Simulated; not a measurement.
## YSe under strain

Level of theory: DFT PBEsol, scalar-relativistic, plane waves, PAW. Run with 420 eV cutoff, 10×10×8 k-mesh, Gaussian smearing of 0.10 eV, no spin polarisation.

Starting point, cell and atoms relaxed:

```
Y Se
1.0
     2.84449    2.84449    0.00000
    -2.84449    2.84449    0.00000
     0.00000    0.00000    5.68898
Y Se
2 2
Cartesian
  0.0000 0.0000 0.0000
  0.0000 2.8445 2.8445
  0.0000 2.8445 0.0000
  0.0000 0.0000 2.8445
```

Deformation: uniaxial strain along a, with the lengths of b and c and the atoms relaxed and the angles held, all within the symmetry that the strain leaves. Energies are extrapolated to zero smearing. On this cell's mesh the reference holds a stress of up to 0.28 GPa.

| strain (%) | ΔE (meV/atom) | a (Å) | b (Å) | c (Å) |
| --- | --- | --- | --- | --- |
| -4.5 | 7.3 | 3.842 | 4.163 | 5.702 |
| -3.0 | 2.8 | 3.902 | 4.117 | 5.701 |
| -1.5 | 0.5 | 3.962 | 4.070 | 5.699 |
| +0.0 | 0.0 | 4.023 | 4.023 | 5.689 |
| +1.5 | 0.6 | 4.083 | 3.973 | 5.696 |
| +3.0 | 2.8 | 4.143 | 3.928 | 5.692 |

Q: Does one stiffness describe the whole range?

A: No: the innermost pair of points gives (1/V) d²E/dε² = 32 GPa and a cubic fit over all points 46 GPa, so terms beyond the third order count over this range. The innermost energies differ by about a meV/atom, within the error of mesh and smearing, so the first value is uncertain.

Q: How does the free axis b answer a small strain?

A: Between the innermost points its strain is -0.81 times the applied one.

1 further run of this set didn't finish or converge.

Wall-clock times with 4 atoms in the input, where recorded: PBEsol single point, 8.7 s; PBEsol cell relaxation (5 runs), 92 s to 2.1 min each. They ran on one thread (processor not recorded). Each time covers all that its run computed. The program was a development build.
